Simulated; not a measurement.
SrAl$_{2}$H$_{2}$: do energies and stresses tell the same story?

All numbers below come from DFT PBE, scalar-relativistic, plane waves, PAW.

Plane waves to 420 eV, a k mesh through Γ of 12×12×8 on the computed 5-atom cell and Gaussian smearing (0.10 eV); no spin polarisation.

Relaxed cell: P-3m1, a = 4.536 Å, b = 4.536 Å, c = 4.710 Å, α = 90.00°, β = 90.00°, γ = 120.00°, 5 atoms in the primitive cell. Whether it is the stable form of this composition wasn't checked.

Energies at zero smearing and pressures from the stress tensor, at volumes with shape and atoms relaxed:
| V (Å³/atom) | E − E(first) (meV/atom) | P (GPa) |
| --- | --- | --- |
| 14.769 | 0.00 | 5.58 |
| 15.273 | -15.08 | 4.04 |
| 15.776 | -25.42 | 2.56 |
| 16.280 | -31.31 | 1.21 |
| 16.783 | -33.16 | 0.01 |
| 17.287 | -31.43 | -1.08 |
| 17.790 | -26.51 | -2.03 |
| 18.462 | -15.65 | -3.13 |

Task: Check P = −dE/dV between neighbouring volumes, and get the bulk modulus from the pressures alone.

Result: With 1 eV/Å³ = 160.2 GPa:
```tsv
middle V (Å³/atom)	−ΔE/ΔV (GPa)	mean P (GPa)
15.021	4.800	4.809
15.525	3.290	3.300
16.028	1.873	1.887
16.531	0.591	0.608
17.035	-0.552	-0.539
17.538	-1.565	-1.558
18.126	-2.593	-2.581
```

The two differ by 0.02 GPa at most. The mean of two end pressures misses the average over a step by about ΔV² P″/12, up to 0.01 GPa here; with that taken off 0.01 GPa remains. Around V = 16.783 Å³/atom, the two neighbours give B = −V ΔP/ΔV = 16.783 × 2.29 / 1.007 = 38.2 GPa, against B0 = 37.8 GPa from the Birch–Murnaghan fit of the energies.

Wall times with 5 atoms in the input, where recorded: PBE fixed-volume relaxation (7 runs), 91 s to 1.8 min each; PBE cell relaxation, 2.4 min; PBE single point, 5.2 min. They ran on one thread of Intel Xeon at 2.5 GHz (Skylake/Cascade Lake). Launch command: `dft run input.yaml --threads 1 --pin off --max-ram 2560MiB --backend cpu --events-out ev --progress --plain --runs-dir out`. Each time covers all that its run computed. The hosts were shared with other jobs. The program was a development build.
